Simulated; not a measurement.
The system is SiO2.

```
Si O
1.0
    -2.47729    2.47729    3.65567
     2.47729   -2.47729    3.65567
     2.47729    2.47729   -3.65567
Si O
2 4
Direct
  0.75000 0.25000 0.50000
  0.00000 0.00000 0.00000
  0.87500 0.02821 0.65321
  0.77821 0.12500 0.15321
  0.97179 0.62500 0.84679
  0.37500 0.22179 0.34679
```

The cell comes from a database or a generator and needn't be the stable form of this composition.

```yaml
Program: an electronic-structure code
Task: relaxation of cell and atoms
Functional: RPBE
Potentials_or_basis: built-in PAW
Cutoff: "420 eV (not typed: the program's choice for these potentials)"
k_mesh: 8 × 8 × 8
Occupations: fermi-dirac, width 0.05 eV
Spin: no spin polarisation
```

At the start: volume 14.96 Å³/atom.

How do energy, volume and symmetry change on relaxing?

It ends after 9 steps and the volume is 15.93 Å³/atom (+6.5 %); space group I-42d (No. 122, to 0.05 Å).

Step by step:
```tsv
step	energy change (eV)	largest force (eV/Å)	volume (Å³)
1	0.0000	0.4195	89.74
2	-0.0552	0.2056	91.75
3	-0.0723	0.0020	93.96
4	-0.0720	0.0115	94.11
5	-0.0715	0.0031	94.37
6	-0.0887	0.0030	94.37
7	-0.0876	0.0049	95.24
8	-0.0868	0.0017	95.55
9	-0.0901	0.0018	95.55
```

Final structure:
```
Si O
1.0
    -2.53732    2.53732    3.71053
     2.53732   -2.53732    3.71053
     2.53732    2.53732   -3.71053
Si O
2 4
Direct
  0.75000 0.25000 0.50000
  0.00000 0.00000 0.00000
  0.87500 0.03682 0.66182
  0.78682 0.12500 0.16182
  0.96318 0.62500 0.83818
  0.37500 0.21318 0.33818
```

Caveat: the plane-wave basis is chosen anew once the cell has moved, so the energies of steps on either side of that aren't comparable; the pressure holds a Pulay correction of +0.4 GPa for the finite cutoff; the PAW data sets come from PBE, with cores solved anew for the run's functional, which leaves a small shift of forces and pressure.

Timing: a run of the RPBE cell relaxation behind this (6 atoms in its input) took 65 s of wall time on 2 threads of Arm Neoverse V1, with a peak memory of 0.4 GiB. Command: `dft run input.yaml --threads 2 --pin off --max-ram 5632MiB --backend cpu --events-out ev --progress --plain --runs-dir out`. The host was shared, so the time is rough. The program was a development build.
